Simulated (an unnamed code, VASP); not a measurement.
# One calculation of SnS, two programs

INCAR

```
PREC = Accurate
ENCUT = 520
EDIFF = 1E-6
ISMEAR = 0
SIGMA = 0.05
LREAL = F
LASPH = T
NELM = 100
ALGO = Fast
ISIF = 2
LWAVE = F
LCHARG = T
GGA = CA
LELF = T
LVHAR = T
NBANDS = 17
```

Contents of KPOINTS:

```
Automatic mesh
0
Gamma
  8 8 8
```

The input POSCAR:

```
SnS
1.0
    0.0000000000      2.9000000000      2.9000000000
    2.9000000000      0.0000000000      2.9000000000
    2.9000000000      2.9000000000      0.0000000000
Sn S
1 1
Direct
    0.4956896552      0.4956896552      0.5043103448
    0.0000000000      0.0000000000      0.0000000000
```

Input for the unnamed code:

```yaml
crystal:
  lattice:
    - [0.0, 2.9, 2.9]
    - [2.9, 0.0, 2.9]
    - [2.9, 2.9, 0.0]
  atoms:
    - { symbol: Sn, position: [0.4956896552, 0.4956896552, 0.5043103448] }
    - { symbol: S, position: [0.0, 0.0, 0.0] }
basis:
  ecutwfc: 420
kpoints:
  mp_grid: { grid: [8, 8, 8] }
hamiltonian:
  xc: lda
scf:
  occupations: { method: gaussian, width: 0.05 }
output:
  forces: true
  stress: true
  eigenvalues: true
```

Change from the starting cell: all Sn atoms moved +0.025 Å, as atom 1 towards its neighbour atom 2 (S) at 2.900 Å.

Alike in both runs: task single point; functional LDA; k mesh 8 × 8 × 8; occupations gaussian, width 0.05 eV; no spin polarisation.

|  | VASP | unnamed code |
| --- | --- | --- |
| version | VASP 6.6.1 | unnamed code |
| potentials or method | VASP PAW LDA potentials, release 64 (Sn_d, S) | scalar-relativistic, plane waves, PAW |
| plane-wave cutoff (eV) | 520 | 420 |
| valence electrons in the cell | 20 | 20 |

The unnamed code gave:

| Item | Value |
| --- | --- |
| gap on the k mesh at the Fermi level (eV) | 0.66 |
| least direct gap on the mesh (eV) | 0.68 |
| pressure (GPa) | -3.4 |
| rms of the force components (eV/Å) | 0.004 |

Problem. Which values does VASP return?

Solution. gap on the k mesh at the Fermi level (eV): 0.66; least direct gap on the mesh (eV): 0.70; pressure (GPa): -3.3; rms of the force components (eV/Å): 0.003.

Atom by atom the forces differ by 0.000 eV/Å (rms over components).

Caveats: spin-orbit coupling is left out, which moves the levels of the heavy elements. A k mesh can miss the band edges.
